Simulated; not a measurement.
## HfRu: pressure against volume scale

Periodic Kohn-Sham DFT of a crystal at fixed atoms, scaled to volume_scale times the given cell; pressure positive in compression, energy less spherical unpolarised free atoms, largest_vzz the field gradient of largest size among the nuclei. The results are calculated, by an electronic-structure code.

The cell before it is scaled or strained (space group Pm-3m, No. 221):
```
CELL_PARAMETERS angstrom
3.22500 0.00000 0.00000
0.00000 3.22500 0.00000
0.00000 0.00000 3.22500
ATOMIC_POSITIONS crystal
Hf 0.00000 0.00000 0.00000
Ru 0.50000 0.50000 0.50000
```

Settings of every row: method frozen-core PAW; functional PBE; relativity scalar; k mesh 11x11x11; filling fermi-dirac; smearing width 0.08 eV; wave cutoff 420 eV; paw set soft_2.

Atom start moment: 0 on all atoms.

Limits: no spin-orbit coupling on heavy atoms.

```csv
row,volume scale,V (Å³/atom),pressure (GPa)
1,0.9405,15.773,?
2,0.97,16.268,11.328
3,1,16.771,4.427
4,1.03,17.274,-1.519
5,1.06,17.777,-6.639
```

Question: what pressure should row 1 give?

Worked fit of pressure. Take u = (V_r/V)^(2/3) − 1 with V_r = 17.023 Å³ an atom, which is twice the finite (Eulerian) strain; such expansions in the strain, on which the Birch-Murnaghan equation of state is built, carry the rest volume and the bulk modulus. The shown rows have u = 0.03071, 0.00999, -0.00971, -0.02848. Least squares give pressure = 1.3375 + 301.82 × u + 764.46 × u² GPa; a straight line predicts inner rows, each left out in turn, worse (root mean square 0.43 against 0.0045 GPa). The rows lie off it by 0.001, -0.002, 0.002, -0.001. The pressure vanishes at u = -0.0045, or V = 17.14 Å³ an atom, and there the bulk modulus at fixed shape and fractions is B = −V dP/dV = (2/3)(1 + u) dP/du = 196 GPa. The withheld row has u = 0.05216, so the fit gives 1.3375 + 301.82 × (0.05216) + 764.46 × (0.05216)² = 19.160 GPa.

The calculation gave 19.198 GPa. The fit lies 0.038 GPa (0.15 % of the column's range) below it; its largest miss of a shown row is 0.002 GPa. This row lies beyond the range of the fit.

Cost: 5 timed runs behind this (inputs of 2 atoms) needed 5.2 to 16 s of wall time each (median 5.3 s), on one thread (processor not recorded). The program was a development build.
